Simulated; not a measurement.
# A run on C that went wrong

Someone meant to compute C with LDA, plane waves and PAW and wrote this input.

```yaml
crystal:
  lattice:
    - [1.22804797, -2.12706182, 0.0]
    - [1.22804797, 2.12706182, 0.0]
    - [0.0, 0.0, 7.17326776]
  atoms:
    - { symbol: C, position: [0.08337946, 0.91662054, 0.7531376] }
    - { symbol: C, position: [0.58337946, 0.41662054, 0.2468624] }
    - { symbol: C, position: [0.91662054, 0.08337946, 0.2468624], spin: 2.0 }
    - { symbol: C, position: [0.41662054, 0.58337946, 0.7531376] }
basis:
  ecutwfc: 420
kpoints:
  mp_grid: { grid: [18, 18, 6] }
hamiltonian:
  xc: lda
scf:
  occupations: { method: gaussian, width: 0.1 }
output:
  forces: true
  stress: true
  eigenvalues: true
  populations: true
magnetization:
  spin_polarized: false
```

Command:

```bash
dft run input.yaml --threads 1 --pin off --max-ram 2560MiB --backend cpu --events-out ev --progress --plain --runs-dir out
```

From the log:

```text
Error: inconsistent input (magnetization.spin_polarized): false but per-atom `spin:`, `per_species`, `initial_magnetization`, `magnetic_field`, or `spin_locking` is set
```

Question: What is the cause?
A. Plain mixing at a large step in a long cell
B. Cartesian positions typed as fractional ones
C. A Hubbard U on a species that isn't in the cell
D. An SCF threshold too tight for the iterations allowed
E. Starting moments without spin polarisation

Answer: E. Moments need two spin channels. The cure is the moments removed, as this run is meant to be without spin (a magnetic crystal would need spin polarisation switched on instead).

Mended input, as a difference:

```diff
 crystal:
   atoms:
-    - { symbol: C, position: [0.91662054, 0.08337946, 0.2468624], spin: 2.0 }
+    - { symbol: C, position: [0.91662054, 0.08337946, 0.2468624] }
-magnetization:
-  spin_polarized: false
```

Result of the mended run: a pressure of -3.92 GPa, a largest force of 0.026 eV/Å, a gap on the mesh of 0.02 eV.

Time of the mended run: 24 s on 1 thread of AMD EPYC (Zen 3), with other jobs on the host, peak memory 0.43 GiB.

This form isn't the element's structure at ambient conditions.